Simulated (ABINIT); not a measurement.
AlAu: equation of state with LDA

Crystal: AlAu.

```
Au Al
1.0
     3.22394    0.00000    0.00000
     0.00000    3.22394    0.00000
     0.00000    0.00000    3.22394
Au Al
1 1
Direct
  0.50000 0.50000 0.50000
  0.00000 0.00000 0.00000
```

The cell comes from a database or a generator and needn't be the stable form of this composition.

```
Program             : ABINIT 10.8.3 (patched build)
Task                : equation of state
Functional          : LDA
Potentials or basis : JTH PAW LDA v2.0
Cutoff              : 544 eV
k mesh              : 8 × 8 × 8
Occupations         : fermi-dirac, width 0.05 eV
Spin                : no spin polarisation
Fine-grid cutoff    : 1088.46 eV
```

* Equilibrium volume: 15.62 Å³/atom (rough: see the caveat)
* Bulk modulus: 143 GPa (rough)

Energy against volume, from the lowest point:
```tsv
volume (Å³/atom)	energy (meV/atom)
15.749	0.00
16.084	5.25
16.419	15.68
16.755	30.53
17.090	49.00
17.425	70.50
17.760	94.80
```

Run time: 3.7 min on 1 thread of AMD EPYC 7R43 64-Core Processor (Zen 3) (shared host), peak memory 0.11 GiB.

Caveat: pressures at fixed basis lie under the slope of the energies; the minimum lies near or beyond the end of the volumes run. Spin-orbit coupling is left out, which matters for the levels of Au.
